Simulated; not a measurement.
**From the elastic tensor of Fe₃Si to moduli and sound speeds**

These are results of DFT PBE, scalar-relativistic, plane waves, PAW, not measurements. Cutoff 420 eV, 14×14×14 k-points (Γ-centred), Gaussian smearing of 0.20 eV. Collinear spin, site moments 2.5, 1.3, 1.3, -0.1 μB.

Space group Fm-3m (No. 225), cubic, a = 5.600 Å. Fe on a site of symmetry m-3m has 8 Fe at 2.42 Å and 6 Si at 2.80 Å; Fe on a site of symmetry -43m is surrounded by 4 Fe at 2.42 Å, 4 Si at 2.42 Å and 6 Fe at 2.80 Å; around Si lie 8 Fe at 2.42 Å and 6 Fe at 2.80 Å.

It was relaxed at this level from a cell as deposited in COD. In a metal, frequencies and elastic constants depend on the k mesh and the smearing, soft modes and shear constants most.

Relaxed-ion constants (GPa, on the Cartesian axes of the calculation):
```
276.9 174.9 174.9   0.0   0.0   0.0
174.9 276.9 174.9   0.0   0.0   0.0
174.9 174.9 276.9   0.0   0.0   0.0
  0.0   0.0   0.0 147.2   0.0   0.0
  0.0   0.0   0.0   0.0 147.2   0.0
  0.0   0.0   0.0   0.0   0.0 147.2
```

Density 7.399 g/cm³; 4 atoms in 43.90 Å³.

| Quantity | Value |
| --- | --- |
| Bulk modulus, Voigt / Reuss / Hill | 208.9 / 208.9 / 208.9 GPa |
| Shear modulus, Voigt / Reuss / Hill | 108.7 / 83.9 / 96.3 GPa |
| Young's modulus | 250 GPa |
| Poisson ratio | 0.300 |
| Pugh ratio B/G | 2.17 (over 1.75, the rule of thumb for ductile) |
| Universal anisotropy index | 1.48 |
| Longitudinal and transverse sound speeds | 6751 and 3607 m/s |
| Debye temperature from the mean sound speed | 540 K |

Time and hardware: the PBE elastic-constant run behind this (4 atoms in its input) took 23 min of wall time on one thread of Intel Xeon at 2.5 GHz (Skylake/Cascade Lake), with a peak memory of 1.2 GiB. Launch command: `dft run input.yaml --threads 1 --pin off --max-ram 2560MiB --backend cpu --events-out ev --progress --plain --runs-dir out`. The host was shared, so the time is rough. The program was a development build.
